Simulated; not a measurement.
**What DFT gives for ScGa6Fe6**

```yaml
crystal:
  lattice:
    - [0.00000, 0.00000, 4.98144]
    - [4.19230, -4.28280, 2.49072]
    - [4.19230, 4.28280, -2.49072]
  atoms:
    - { symbol: Fe, position: [0.50000, 0.75700, 0.75700] }
    - { symbol: Fe, position: [0.50000, 0.24300, 0.24300] }
    - { symbol: Ga, position: [0.33500, 0.16500, 0.83500] }
    - { symbol: Ga, position: [0.66500, 0.83500, 0.16500] }
    - { symbol: Ga, position: [0.00000, 0.33600, 0.33600] }
    - { symbol: Ga, position: [0.00000, 0.66400, 0.66400] }
    - { symbol: Sc, position: [0.00000, 0.00000, 0.00000] }
    - { symbol: Ga, position: [0.34500, 0.65500, 0.34500] }
    - { symbol: Ga, position: [0.65500, 0.34500, 0.65500] }
    - { symbol: Fe, position: [0.50000, 0.00000, 0.50000] }
    - { symbol: Fe, position: [0.00000, 0.00000, 0.50000] }
    - { symbol: Fe, position: [0.50000, 0.50000, 0.00000] }
    - { symbol: Fe, position: [0.00000, 0.50000, 0.00000] }
```

Single point with r2SCAN, no spin polarisation. Cutoff 500 eV, PAW datasets, 6×6×6 Γ-centred k mesh, fermi-dirac filling (width 0.1 eV).

**Question.** Is the cell too large or too small?

**Answer.** The pressure is -8.6 GPa (compression positive), so with the atoms held at these fractions the cell would first shrink. The principal stresses -10.4, -8.1, -7.2 GPa differ, so its shape would change too.

**Question.** Which atom feels the largest force, and which way?

**Answer.** The largest is on Ga3 (and as large on other atoms): 0.67 eV/Å, components (0.00, -0.67, 0.00). It makes 125° with the line to a nearest neighbour, Fe1 at 2.48 Å.

**Question.** Metal or insulator?

**Answer.** It is a metal, with about 25 states/eV a cell as the mean within 0.25 eV of the Fermi level, mostly Fe d (90 %).

**Question.** Describe some of the short contacts.

**Answer.** Fe–Fe at 2.48 Å: least valence density 0.37 e/Å³ and ELF 0.31 there. Fe–Ga at 2.48 Å: least valence density 0.35 e/Å³ and ELF 0.32 there. Ga–Ga at 2.66 Å: least valence density 0.28 e/Å³ and ELF 0.45 there. These are pseudo-fields; inside the PAW spheres they differ from the all-electron ones.

Origin: a database entry at a rescaled volume. Caveats: no spin polarisation, so a magnetic state may lie lower.

The run behind this (13 atoms in its input) took 5.4 min of wall time on one thread (processor not recorded). The program was a development build.
